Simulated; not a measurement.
**VRu: Berry curvature against the Fermi level, calculated with an electronic-structure code**

Space group Pm-3m (No. 221), 2 atoms in the cell of the first input below: a = 3.000 Å, b = 3.000 Å, c = 3.000 Å, α = 90.00°, β = 90.00°, γ = 90.00°.

The structure is a measured one, not always of the ambient phase, taken without relaxation (pressure 2.1 GPa with this functional, without spin–orbit coupling). Functional: PBE.

Spin up, the majority, lies along +z, so the magnetisation points along −z and signs are opposite to those quoted for a magnetisation along +z. Input of the Wannier step:

```yaml
crystal:
  lattice:
    - [3.0, 0.0, 0.0]
    - [0.0, 3.0, 0.0]
    - [0.0, 0.0, 3.0]
  atoms:
    - { symbol: V, position: [0.5, 0.5, 0.5], spin: 0.64, spin_axis: [0.0, 0.0, 1.0] }
    - { symbol: Ru, position: [0.0, 0.0, 0.0] }
  symmetry: { detect: false, analysis: as_solved }
basis:
  ecutwfc: 420
  ecutrho_ratio: 4
kpoints:
  mp_grid: { grid: [8, 8, 8] }
hamiltonian:
  xc: pbe
scf:
  occupations: { method: gaussian, width: 0.05 }
  lower_state_search: "off"
  n_extra_bands: 52
output:
  forces: true
  stress: true
  eigenvalues: true
  populations: true
  wannier:
    kmesh: [6, 6, 6]
    projections:
      - { site: 0, l: s, shell: 4 }
      - { site: 0, l: p, shell: 4 }
      - { site: 0, l: d, shell: 3 }
      - { site: 1, l: s, shell: 5 }
      - { site: 1, l: p, shell: 5 }
      - { site: 1, l: d, shell: 4 }
    minimise: true
    stability_check: false
    conv_tol: 1.0e-06
    disentanglement:
      window: [7.26, 63.76]
      frozen_window: [11.76, 22.26]
      conv_tol: 1.0e-08
    ahc:
      kmesh: [24, 24, 24]
      sigma_tolerance_s_per_cm: 15.0
      fermi_levels: [20.5599, 20.6599, 20.7599, 20.8599, 20.9599]
magnetization:
  noncollinear: true
  spin_orbit: true
checkpoint:
  read: start.run
  write: ck
  compress: false
  write_wavefunctions: false
  write_every: 100000
```

```bash
dft run input.yaml --threads 8 --pin off --max-ram 15360MiB --backend cpu --events-out ev --progress --plain --runs-dir out
```

start.run is the saved state of an earlier run of the same cell.

Time: 3.4 min on 8 threads of Intel(R) Xeon(R) 6975P-C (Granite Rapids) (shared host), peak memory 2.4 GiB.

**Question.** How large is σ_xy nearest the Fermi level, and how far do rigid shifts from -0.21 to 0.19 eV move it?

**Answer.** -282 S/cm (the program's sign) at -0.008 eV from this run's Fermi level; over the shifts it runs from -420 to -111 S/cm.

```json
{"shift (eV)": "-0.208", "σ_yz": "-1", "σ_zx": "-2", "σ_xy (S/cm)": "-157", "larger of the sampling and near-crossing errors": "15"}
{"shift (eV)": "-0.108", "σ_yz": "-1", "σ_zx": "-2", "σ_xy (S/cm)": "-420", "larger of the sampling and near-crossing errors": "15"}
{"shift (eV)": "-0.008", "σ_yz": "-2", "σ_zx": "7", "σ_xy (S/cm)": "-282", "larger of the sampling and near-crossing errors": "15"}
{"shift (eV)": "0.092", "σ_yz": "1", "σ_zx": "6", "σ_xy (S/cm)": "-111", "larger of the sampling and near-crossing errors": "15"}
{"shift (eV)": "0.192", "σ_yz": "9", "σ_zx": "5", "σ_xy (S/cm)": "-214", "larger of the sampling and near-crossing errors": "15"}
```

Cell spin moment 0.60 μB in this run and 0.64 μB in the scalar-relativistic run on the 12×12×12 mesh. σ changes sign with the magnetisation. Symmetry was switched off, so components that the crystal's symmetry forbids show the noise of the model.

Caveats: coarse Wannier mesh, not compared with a finer one; parallel moments were imposed and no other order was compared; the order found in nature may be another, or none; some levels not converged; the ferromagnetic state is metallic at this level, and the k-mesh was not tested; the moment differs by 7 % from the finer mesh's, so the bands at the Fermi level and σ aren't converged.

In this band model σ_xy keeps one sign throughout the window but varies non-monotonically. Its magnitude peaks at -420 S/cm just below the Fermi level, falls to -111 S/cm above it and then grows again. These changes far exceed the listed numerical errors, while the small σ_yz and σ_zx fit a magnetisation along a fourfold axis.

Such sensitivity is typical of an intrinsic Hall response carried by hybridised d bands. Spin–orbit coupling, stronger on Ru than on V, opens small gaps between nearly degenerate states, and the paired bands carry opposite Berry curvature that largely cancels once both are filled. The peak therefore probably marks a Fermi level passing through such gaps, though without band-resolved curvature they can't be identified.

The ferromagnetic moment itself disagrees with the paramagnetism known for ordered VRu. A likely cause is that the semilocal functional omits the spin fluctuations that suppress weak itinerant magnetism. The values thus describe a hypothetical ferromagnet, and don't predict a spontaneous Hall effect in the real compound.
